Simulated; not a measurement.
Structure: TlI (started from an entry of an open crystallographic database), at its r2SCAN+rVV10 minimum. Around Tl lie 7 I at 3.32–3.85 Å; around I lie 7 Tl at 3.32–3.85 Å.

Space group Cmcm (No. 63). a = 4.574 Å, b = 12.842 Å, c = 5.202 Å, α = 90.00°, β = 90.00°, γ = 90.00°
```
atom  site  symmetry       x       y       z
  Tl    4c       m2m  0.5000  0.8960  0.2500
   I    4c       m2m  0.5000  0.6375  0.2500
```

The questions ask for values computed with an electronic-structure code on this geometry. Calculated for a static, non-magnetic cell.

**Question.** Is there a gap with r2SCAN, and of what kind?

**Answer.** r2SCAN gives an indirect gap of 2.445 eV, from T–Y (0.19 of the way from T) to T–Y (0.23 of the way from T); the least direct gap is 2.453 eV at T–Y (0.20 of the way from T). Least and direct gap differ so little that the kind isn't settled.

**Question.** Estimate the gap with HSE06 on 4×4×4.

**Answer.** With HSE06 the valence top lies at T–Y (0.19 of the way from T) and the conduction bottom at T–Y (0.23 of the way from T), 2.62 eV higher; the smallest vertical gap, at T–Y (0.20 of the way from T), is 2.63 eV. Least and direct gap differ so little that the kind isn't settled. The gap differs by +0.17 eV from r2SCAN's.

**Question.** Estimate the gap with PBE0 on 4×4×4.

**Answer.** The PBE0 gap is indirect, 3.21 eV (T–Y (0.19 of the way from T) to T–Y (0.23 of the way from T)), below the direct gap of 3.22 eV at T–Y (0.20 of the way from T). Least and direct gap differ so little that the kind isn't settled. The gap differs by +0.76 eV from r2SCAN's.

**Question.** Order these levels by the gap that they give, smallest first.
A. PBE0
B. r2SCAN
C. PBE
D. HSE06
E. LDA

**Answer.** E (1.86 eV), C (2.02 eV), B (2.45 eV), D (2.62 eV), A (3.21 eV).

**Question.** What does G0W0@PBE with 456 empty bands, a screening cutoff of 120 eV and a 4×4×4 mesh give?

**Answer.** 2.91 eV (PBE's gap over the path plus the quasiparticle shift read on the mesh). The quasiparticle gap on this mesh is 3.16 eV (Z to Σ₀–Γ (0.11 of the way from Σ₀)), against 2.27 eV from PBE: +0.89 eV. Renormalisation factors Z lie between 0.74 and 0.80. No extrapolation in bands, cutoff or mesh was made for G0W0.

**Question.** What are ε∞ and the Born charges with PBE?

**Answer.** ε∞: 6.68, 7.02 and 7.40 along x, y and z. Born charges, averaged over directions: Tl +2.18, I -2.18 e.

Spin-orbit coupling is left out; in compounds of Pb, Bi, Tl or Hg it can lower a gap by up to about 1 eV, split its edges or invert the bands.

Where an edge lies off the special points, it is a point of the mesh or the k point where a search put PBE's edge or least direct gap, reused for the other functionals, whose own edges may lie a little apart; PBE's own value is read along its path and can be a few hundredths of an eV high.

The meshes of the hybrids are coarse, so their gaps aren't converged to the digits shown.

With a shallow d shell on the cation, G0W0 converges slowly in bands and cutoff, so these values are in doubt.

Time and hardware: 9 timed runs behind this (inputs of 4 atoms) took 7.6 s to 12 min of wall time each (median 63 s), on 2 threads of Intel Xeon Platinum 8375C (Ice Lake). For example: LDA single point, 7.6 s; PBE band structure, 12 s; r2SCAN single point, 14 s; r2SCAN+rVV10 relaxation, 63 s; HSE06 single point, 7.9 min; PBE0 single point, 8.4 min. Launch command: `dft run input.yaml --threads 2 --pin off --max-ram 2211MiB --backend cpu --events-out ev --progress --plain --runs-dir out`. The times give a sense of scale, and aren't a controlled comparison. The hosts were shared, and the program was a development build.
